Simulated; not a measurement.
Property card for NiBi

These are results of DFT PBE, scalar-relativistic, plane waves, PAW, not measurements.

Cutoff 420 eV; k points 12×12×10 on the computed 4-atom cell (Γ-centred); Gaussian smearing, width 0.10 eV; no spin polarisation.

The structure is relaxed at this level of theory with its symmetry kept.

```cif
data_structure
_symmetry_space_group_name_H-M 'Cmcm'
_symmetry_Int_Tables_number 63
_cell_length_a 3.7520
_cell_length_b 10.1386
_cell_length_c 4.0502
_cell_angle_alpha 90.000
_cell_angle_beta 90.000
_cell_angle_gamma 90.000
_cell_volume 154.07
loop_
_atom_site_label
_atom_site_type_symbol
_atom_site_symmetry_multiplicity
_atom_site_Wyckoff_symbol
_atom_site_fract_x
_atom_site_fract_y
_atom_site_fract_z
_atom_site_occupancy
Ni1 Ni 4 c 0.50000 0.92465 0.25000 1
Bi1 Bi 4 c 0.50000 0.63996 0.25000 1
```

| Quantity | Value |
| --- | --- |
| Space group | Cmcm (No. 63) |
| Volume per atom | 130.0 bohr³ |
| Formation energy from the elements' standard states (uncorrected) | +0.054 eV/atom |
| Kohn–Sham band gap | none (metal) |
| Density of states at the Fermi level | 2.86 states/eV per cell |
| Löwdin character within 0.5 eV of the Fermi level | Ni 3d 56 %, Bi 6p 33 % |
| Bulk modulus | 87 GPa |
| Its pressure derivative | 5.5 |
| Bader charges (e) | Ni (2 in the cell) -0.23, Bi (2 in the cell) 0.23 |

Spin-orbit coupling is left out, which matters for the bands of heavy elements. Spin polarisation was left out, and a magnetic state may lie lower.

A ferromagnetic start lost its moments in a first run, so spin was left out; other magnetic orders weren't tried.

Cost: 7 runs of about 23 core-minutes in all, on Arm Neoverse V2 (shared hosts).